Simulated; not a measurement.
A crystal relaxed with r2SCAN has space group R-3m:H (No. 166) and a = 5.653 Å, c = 27.102 Å.

```tsv
atom	site	x	y	z
K	6c	0.6667	0.3333	0.7233
K	6c	0.3333	0.6667	0.8738
Hg	3a	0.0000	0.0000	0.0000
Xx	6c	0.3333	0.6667	0.7549
```

The r2SCAN gap is indirect, 1.30 eV (F to Γ), below the direct gap of 1.37 eV at Γ. HSE06 gives an indirect gap of 1.63 eV, from F to Γ; the least direct gap is 1.70 eV at Γ. PBE gives an indirect gap of 1.00 eV, from F to Γ; the least direct gap is 1.07 eV at Γ. Meshes: r2SCAN 6×6×6, HSE06 4×4×4, PBE 6×6×6.

Problem. Which element is Xx?
A. As
B. N
C. Bi
D. P

Solution. D. Xx is P: K4HgP2 (started from an entry of an open crystallographic database). K has 3 P at 3.37 Å; K has 4 P at 3.22–3.42 Å; Hg has 2 P at 2.39 Å; P has 1 Hg at 2.39 Å and 7 K at 3.22–3.42 Å.

Spin-unpolarised throughout; all numbers are computed.

Spin-orbit coupling is left out; in compounds of Pb, Bi, Tl or Hg it can lower a gap by up to about 1 eV, split its edges or invert the bands.

Time and hardware: 6 timed runs behind this (inputs of 7 atoms) needed 10 to 82 s of wall time each (median 40 s), on 2 threads of AMD EPYC 7R13 (Zen 3), plus one NVIDIA H100 GPU for 2 of the runs. The hosts were shared, and the program was a development build.
